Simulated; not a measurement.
SiOs (Pm-3m): lattice vibrations

```yaml
crystal:
  lattice:
    - [2.93460, 0.00000, 0.00000]
    - [0.00000, 2.93460, 0.00000]
    - [0.00000, 0.00000, 2.93460]
  atoms:
    - { symbol: Si, position: [0.50000, 0.50000, 0.50000] }
    - { symbol: Os, position: [0.00000, 0.00000, 0.00000] }
```

The conventional cell has a = 2.935 Å, b = 2.935 Å, c = 2.935 Å, α = 90.00°, β = 90.00°, γ = 90.00°. Si (atom 1) has 8 Os at 2.54 Å as nearest neighbours. Os (atom 2) is surrounded by 8 Si at 2.54 Å.

Computed, not measured; unless marked otherwise by PBEsol, all-electron LAPW, scalar-relativistic. k mesh 12×12×12, Fermi-Dirac smearing of 0.100 eV, basis error target 1 meV/atom. The cell was relaxed by PAW under this functional. This phase needn't be the one found at ambient conditions.

Atoms are displaced by 0.01 Å in the smallest supercells that hold the wave vectors of a 2×2×2 mesh. Negative values stand for unstable modes.

Task: What are the phonon energies at the solved wave vectors, in cm⁻¹?

Result: 

```tsv
q	point	modes (cm⁻¹)
0.000 0.000 0.000	Gamma	240.0 (×3)
0.500 0.000 0.000	X	90.5 (×2), 204.0, 304.0 (×2), 511.1
0.500 0.500 0.000	M	95.0, 172.8 (×2), 231.2, 321.1 (×2)
0.500 0.500 0.500	R	189.2 (×3), 348.3 (×3)
```

Task: Is the structure dynamically stable at these wave vectors?

Result: Yes, no mode is unstable there; wave vectors off this mesh aren't tested.

Task: How do the optical zone-centre modes decompose, and which are active?

Result: Point group m-3m: Γ_opt = T1u.

```
label   cm⁻¹  activity     mostly
  T1u  240.0        IR  Si (87 %)
```

In a metal the activity is that of symmetry alone; free carriers screen the infrared modes.

Task: How well do frozen-core PAW files reproduce these all-electron values?

Result: With a cutoff of 420 eV and displacements of 0.0025 Å, the r.m.s. difference over the modes is 0.2 cm⁻¹; the largest difference is 511.7 (PAW) against 511.1 cm⁻¹ (LAPW).

Known limits: responses of metals move with mesh and smearing; no spin-orbit coupling on heavy atoms; the frozen-core PAW files of the compared runs were fitted under PBE, their cores solved anew for this functional.

Time and hardware: of two timed runs behind this (PBEsol phonon), the shorter took 2.2 min of wall time and the longer 41 min, on one thread of Arm Neoverse V2. Launch command: `dft run input.yaml --threads 1 --pin off --max-ram 3072MiB --backend cpu --events-out ev --progress --plain --runs-dir out`. The hosts were shared, so the times are rough. The program was a development build.
